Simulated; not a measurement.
Set up this calculation, as the native input.

```
Task                : elastic constants
Functional          : PBEsol
Potentials or basis : built-in PAW
Cutoff              : 420 eV (not typed: the program's choice for these potentials)
k mesh              : 7 × 7 × 7
Occupations         : fermi-dirac, width 0.05 eV
Spin                : collinear spin, ferromagnetic start
Starting moments    : [0.0, 4.0] μB
Atoms under strain  : relaxed
```

MnPd:

```
CELL_PARAMETERS angstrom
3.11013 0.00000 0.00000
0.00000 3.11013 0.00000
0.00000 0.00000 3.11013
ATOMIC_POSITIONS crystal
Pd 0.50000 0.50000 0.50000
Mn 0.00000 0.00000 0.00000
```

The cell comes from a database or a generator and needn't be the stable form of this composition.

The input as run:

input.yaml

```yaml
crystal:
  lattice:
    - [3.11012508, 0.0, 0.0]
    - [0.0, 3.11012508, 0.0]
    - [0.0, 0.0, 3.11012508]
  atoms:
    - { symbol: Pd, position: [0.5, 0.5, 0.5] }
    - { symbol: Mn, position: [0.0, 0.0, 0.0], spin: 4.0 }
hamiltonian:
  xc: pbesol
  pseudopotentials: { kind: paw }
magnetization:
  spin_polarized: true
kpoints:
  mp_grid: { grid: [7, 7, 7] }
scf:
  occupations: { method: fermi_dirac, width: 0.05 }
output:
  forces: true
  stress: true
elastic:
  mode: relaxed_ion
  stencil: two_point
```

Potentials or basis: built-in PAW.

The run is started by

```bash
$ dft run input.yaml --threads 2 --pin off --max-ram 5632MiB --backend cpu --events-out ev --progress --plain --runs-dir out
```

Results of the run:

```
Pressure                        : -5.1 GPa
Band gap on the k mesh          : none (metal or under the smearing width)
Net moment                      : 4.53 μB per cell
Absolute moment                 : 4.57 μB per cell
Site moments                    : Pd +0.41; Mn +3.95 μB
Elastic constants C11, C12, C44 : 27, 182, 86 GPa
Voigt bulk modulus              : 130 GPa
```

Caveat: the cell is more than 3 GPa from zero pressure, which shifts response properties; the elastic tensor has a negative eigenvalue, so either the cell is unstable as it stands or the mesh is too thin; the PAW data sets come from PBE, with cores solved anew for the run's functional, which leaves a small shift of forces and pressure.

Run time: 14 s on 2 threads of Arm Neoverse V1 (shared host), peak memory 0.38 GiB.
